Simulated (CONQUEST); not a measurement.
Crystal: TaS2.

```
CELL_PARAMETERS angstrom
3.35000 0.00000 0.00000
0.00000 5.80237 0.00000
0.00000 0.00000 5.86000
ATOMIC_POSITIONS crystal
Ta 0.00000 0.00000 0.00000
Ta 0.50000 0.50000 0.00000
S 0.00000 0.33333 0.25000
S 0.50000 0.83333 0.25000
S 0.00000 0.66667 0.75000
S 0.50000 0.16667 0.75000
```

Base run:

```yaml
Program: CONQUEST 1.3
Functional: PBE
Potentials_or_basis: PseudoDojo NC PBE, SZ, grid cutoff 120 Ha
k_mesh: 8 × 5 × 5
Occupations: fermi-dirac, width 0.05 eV
Spin: no spin polarisation
```

Its results: band gap on the k mesh none (metal or under the smearing width); pressure 19.0 GPa; largest force 2.742 eV/Å.

**Question.** The run is repeated on the same cell with these changes: potentials or basis from PseudoDojo NC PBE, SZ, grid cutoff 120 Ha to PseudoDojo NC PBE, SZP, grid cutoff 120 Ha. What comes out?

**Answer.** Band gap on the k mesh none (metal or under the smearing width); pressure 11.5 GPa; largest force 1.752 eV/Å.

Caveats: the atomic basis is small; this functional lacks dispersion, which binds the layers, so the pressure and a relaxed spacing across them are unreliable; the basis of atomic orbitals isn't converged, which shifts pressures, moduli and gaps; forces of over 1 eV/Å show positions far from the minimum, so gaps and moduli don't describe the material at rest; so large a pressure means that the cell lies far from this level's equilibrium, or that cutoff or potentials fall short (some runs); the box holds several primitive cells, so bands are folded and the points are those of the box's own zone (some runs).

Of two timed runs behind this (PBE single point), the shorter needed 17 s of wall time and the longer 41 s, on one thread of Intel Xeon Platinum 8559C (Emerald Rapids). Launch command: `Conquest`. The hosts were shared with other jobs, which can slow a run.
